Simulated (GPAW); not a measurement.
Something may be wrong with this GPAW 26.7.0 calculation of MgSe.

The input run.py:

```python
import numpy as np
from ase.dft.bandgap import bandgap
from ase.io import read, write
from ase.units import Ha
from gpaw import GPAW, PW
from gpaw.hybrids.energy import non_self_consistent_energy
from gpaw.new.pw.nschse import non_self_consistent_matrix_elements

atoms = read('POSCAR')

calc = GPAW(mode=PW(550),
            xc='MGGA_X_TPSS+MGGA_C_TPSS',
            kpts={'size': (4, 4, 4), 'gamma': True},
            occupations={'name': 'fermi-dirac', 'width': 0.001},
            nbands=16,
            convergence={'density': 1e-06, 'bands': 14},
            eigensolver={'name': 'davidson', 'niter': 2},
            maxiter=8,
            txt='gpaw.txt')
atoms.calc = calc
energy = atoms.get_potential_energy()
calc.write('gs.gpw')
write('result.traj', atoms)
print(f'Energy: {energy:.6f} eV')
print('Fermi level:', round(calc.get_fermi_level(), 4), 'eV')
print(f'Gap: {bandgap(calc)[0]:.4f} eV, direct: {bandgap(calc, direct=True)[0]:.4f} eV')

calc.write('wfs.gpw', mode='all')
eps = calc.eigenvalues()
free = calc.get_potential_energy(force_consistent=True)
semilocal_x = free + calc.get_xc_difference('MGGA_X_TPSS')  # without correlation
exact_x = non_self_consistent_energy(calc, 'EXX').sum()
h_x = non_self_consistent_matrix_elements(GPAW('wfs.gpw').dft, 'MGGA_X_TPSS')
h_exx = non_self_consistent_matrix_elements(GPAW('wfs.gpw').dft, 'EXX')
shift = np.einsum('sknn->skn', h_exx - h_x).real * Ha
np.savetxt('shift.dat', shift[..., :14].reshape((-1, 14)), fmt='%.4f')
occupied = eps < calc.get_fermi_level()
for name, a in {'TPSSh': 0.1, 'TPSS0': 0.25}.items():
    levels = (eps + a * shift)[..., :14]
    gap = levels[~occupied[..., :14]].min() - levels[occupied[..., :14]].max()
    print(f'{name}: share {a}, energy {free + a * (exact_x - semilocal_x):.6f} eV, gap {gap:.4f} eV')
```

File POSCAR:

```
MgSe
1.0
    0.0000000000      2.9689276942      2.9689276942
    2.9689276942      0.0000000000      2.9689276942
    2.9689276942      2.9689276942      0.0000000000
Se Mg
1 1
Direct
    0.7500000000      0.7500000000      0.7500000000
    0.0000000000      0.0000000000      0.0000000000
```

Potentials or basis: GPAW PAW data sets (gpaw-data 1.2.1), pw.

Command:

```bash
$ OMP_NUM_THREADS=1 python run.py
```

gpaw.txt:

```text
__  _  _
 | _ |_)|_||  |
 |__||  | ||/\| - 26.7.0

Input parameters:
  mode=PW(ecut=550.0),
  convergence={'density': 1e-06, 'bands': 14},
  eigensolver=Davidson(niter=2),
  kpts=MonkhorstPack(size=(4, 4, 4), gamma=True),
  maxiter=8,
  nbands=16,
  occupations=Occupations(name='fermi-dirac', width=0.001),
  xc=XC(name='MGGA_X_TPSS+MGGA_C_TPSS')

Diagonalizing LCAO Hamiltonian
Converting LCAO to pw mode

                     Se

       Mg

Atoms  # Å, Bohr magnetons
|   | symbol |        x |        y |        z |    initial magnetic moments |
|---|--------|----------|----------|----------|-----------------------------|
| 0 |     Se | 4.453392 | 4.453392 | 4.453392 | ( 0.0000,  0.0000,  0.0000) |
| 1 |     Mg | 0.000000 | 0.000000 | 0.000000 | ( 0.0000,  0.0000,  0.0000) |

Unit cell  # Å
| periodic |        x |        y |        z |  lengths |    angles |
[... 106 lines left out ...]
    cutoffs:
      filter: 1.86  # [Å]
      core: 0.54  # [Å]
    projectors
    | kind |    occ | energy [eV] | rcut [Å] |
    |------|--------|-------------|----------|
    |   2s |  2.000 |     -79.840 |    1.090 |
    |   3s |  2.000 |      -4.705 |    1.090 |
    |   2p |  6.000 |     -46.613 |    1.085 |
    |   3p |  0.000 |      -1.330 |    1.085 |
    |    d |        |       0.000 |    1.037 |

    Using partial waves for Mg as LCAO basis

Reference energy: -71553.177019  # eV

eigensolver:
  Davidson
  Converge bands: 14
  niter=2

density mixing:
  MSR1-Mixer
  Pratt-step length: 0.05
  Maximum mixing coefficient: 0.75
  Old densities: 10
  SVD Regularization: 0.005
  Good broyden scale: 1.0
  Trust region scale: 1.0
  Backstep threshold: 4.0
  History deletion threshold: 6.0
  Fourier metric: weight=20.0, sigma=0.015

occupation numbers:
  Fermi-Dirac:
    width: 0.0010  # eV

poisson solver:
  ecut: 4400.0  # eV

xc functional:
  name: MGGA_X_TPSS+MGGA_C_TPSS with 2 nearest neighbor stencil

convergence criteria:
- Maximum integral of absolute [dens]ity change: 1e-06 electrons / valence electron
- Maximum [total energy] change in last 3 cyles: 0.0005 eV / valence electron
- Maximum integral of absolute [eigenst]ate change: 4e-08 eV^2 / valence electron
maximum number of iterations: 8

SCF iterations
|iter     | |      energy | eigst |  dens |
|---------|-|-------------|-------|-------|
|iter:   1| |  150.071715 | +5.03 |       |
|iter:   2| |  -17.394471 | +2.48 | -0.94 |
|iter:   3| |  -18.805594 | +1.63 | -1.08 |
|iter:   4| |  -19.416001 | +0.56 | -1.10 |
|iter:   5| |  -19.167794 | -0.18 | -1.28 |
|iter:   6| |  -19.324286 | -0.59 | -1.45 |
|iter:   7| |  -19.117807 | -1.11 | -1.40 |
|iter:   8| |  -19.112288 | -1.28 | -1.80 |
```

On the terminal:

```text
Traceback (most recent call last):
  File "run.py", line 21, in <module>
  File "ase/atoms.py", line 1971, in get_potential_energy
  File "new/ase_interface.py", line 292, in get_potential_energy
  File "new/ase_interface.py", line 215, in calculate_property
  File "new/ase_interface.py", line 177, in iconverge
  File "new/calculation.py", line 252, in iconverge
  File "new/scf.py", line 130, in iterate
gpaw.KohnShamConvergenceError
```

How did it end, and where is the flaw?

No converged result was reached. The input holds a flaw that was put in on purpose: too few SCF iterations allowed.

Timing: the GPAW run behind this (2 atoms in its input) lasted 12 s of wall time on one thread of Arm Neoverse V1. The host was shared with other jobs, which can slow a run.
